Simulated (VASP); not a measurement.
Wanted: the native input for a VASP 6.6.1 run.

```yaml
Task: single point
Functional: PBE
Potentials_or_basis: VASP PAW PBE potentials, release 64 (H, N, F)
Cutoff: 520 eV
k_mesh: 5 × 5 × 3
Occupations: fermi-dirac, width 0.02 eV
Spin: no spin polarisation
Dipole_correction: no
Further_INCAR_settings: ALGO = Normal; EDIFF = 1e-06; NBANDS = 28
```

The structure of H4NF lies in POSCAR:

```
H4NF
1.0
    4.4360000000      0.0000000000      0.0000000000
   -2.2180000000      3.8416886912      0.0000000000
    0.0000000000      0.0000000000      7.1580000000
H N F
8 2 2
Direct
    0.3333333333      0.6666666667      0.2273010890
    0.6666666667      0.3333333333      0.7273010890
    0.4623077931      0.5376922069      0.4230887835
    0.9246155861      0.4623077931      0.9230887835
    0.4623077931      0.9246155861      0.4230887835
    0.5376922069      0.4623077931      0.9230887835
    0.0753844139      0.5376922069      0.4230887835
    0.5376922069      0.0753844139      0.9230887835
    0.3333333333      0.6666666667      0.3743216254
    0.6666666667      0.3333333333      0.8743216254
    0.3333333333      0.6666666667     -0.0023890650
    0.6666666667      0.3333333333      0.4976109350
```

The cell isn't the ideal one: ions relaxed at fixed cell.

One way to write it, as run:

INCAR

```
SYSTEM = H4NF
  PREC = Accurate
  ENCUT = 520
  EDIFF = 1E-6
  ISMEAR = -1
  SIGMA = 0.02
  LREAL = .False.
  LASPH = .True.
  NELM = 100
  ALGO = Normal
  ISIF = 2
  LWAVE = .False.
  LCHARG = .False.
  GGA = PE
  NBANDS = 28
```

KPOINTS

```
Automatic mesh
0
Gamma
  5 5 3
  0 0 0
```

Potentials or basis: VASP PAW PBE potentials, release 64 (H, N, F).

Command:

```console
$ cat potpaw_PBE.64/H/POTCAR potpaw_PBE.64/N/POTCAR potpaw_PBE.64/F/POTCAR > POTCAR
$ mpirun -np 1 vasp_std > vasp.out
```

Results of the run:

```
Pressure               : 0.3 GPa
Largest force          : 0.025 eV/Å
Band gap on the k mesh : 6.01 eV, indirect (least direct gap 6.25 eV)
```

Caveat: an odd mesh through Γ misses points on the zone boundary, where band edges often lie.

Wall time 72 s on 1 thread of AMD EPYC 7R43 64-Core Processor (Zen 3), on a shared host, peak memory 0.19 GiB.
